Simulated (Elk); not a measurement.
## NiS: levels along high-symmetry lines

```
Ni S
1.0
     3.43867    0.00000    0.00000
    -1.71934    2.97798    0.00000
     0.00000    0.00000    5.18159
Ni S
2 2
Direct
  0.00000 0.00000 0.50000
  0.00000 0.00000 0.00000
  0.33333 0.66667 0.75000
  0.66667 0.33333 0.25000
```

Atom numbers follow the list: Ni1, Ni2, S3, S4.

The cell is the one relaxed in the Materials Project (mp-594), not relaxed further here; entries there can be hypothetical.

Spin polarisation is left out, and whether a magnetic state lies lower isn't shown here.

Level of theory: Elk 11.2.3 with local patches, DFT, PBE, all-electron APW+lo, Dirac cores, scalar-relativistic bands with second-variational spin-orbit coupling.

Settings: a Γ-centred 11×11×7 k mesh, Fermi–Dirac smearing of 0.0272 eV, R·Kmax = 8 on the mean sphere radius, lmax = 10, no spin polarisation; Elk's stock basis has no local orbital for empty d or f shells, so empty levels can lie too high; no run of a second program bears this one out, and levels, gaps and moments can depend on Elk's basis and start; second-variational spin–orbit splittings of p shells run somewhat low.

Points in fractions of the reciprocal vectors of this cell: Γ (0, 0, 0), M (0.5, 0, 0), K (0.333, 0.333, 0), A (0, 0, 0.5), L (0.5, 0, 0.5), H (0.333, 0.333, 0.5). The path joins them by straight lines in the order Γ–M–K–Γ–A–L–H–A–L; legs that retrace an earlier one aren't tabulated. Energies are in eV from the Fermi level.

(1) List the levels at Γ between -14 and 8 eV.

(2) List the levels at A between -14 and 8 eV.

(3) List the levels at K between -14 and 8 eV.

(4) What is the band gap?

Answers

(1) -13.47 (×2), -7.84 (×2), -5.00 (×4), -3.31 (×2), -2.61 (×2), -2.58 (×2), -2.40 (×2), -2.28 (×2), -1.77 (×2), -1.68 (×2), -1.47 (×2), -1.40 (×2), -0.77 (×2), -0.30 (×2), 1.51 (×2), 1.56 (×2), 3.49 (×2), 4.46 (×2), 6.79 (×2), 6.86 (×2).

(2) -4.96 (×4), -4.19 (×4), -4.18 (×4), -2.14 (×4), -2.13 (×4), -1.58 (×4), 0.57 (×8), 5.33 (×4), 7.50 (×4), 7.56 (×4).

(3) -13.57 (×2), -13.57 (×2), -7.53 (×2), -6.09 (×4), -4.82 (×2), -4.81 (×2), -4.48 (×2), -2.49 (×2), -1.97 (×2), -1.78 (×2), -1.61 (×2), -1.54 (×2), -1.42 (×2), -0.80 (×2), -0.67 (×2), -0.22 (×2), -0.15 (×2), 3.08 (×2), 7.65 (×2).

(4) None at this level of theory (metallic, semimetallic, or a small gap that the functional closes).

The Elk run behind this (4 atoms in its input) took 9.7 min on one thread (processor not recorded).
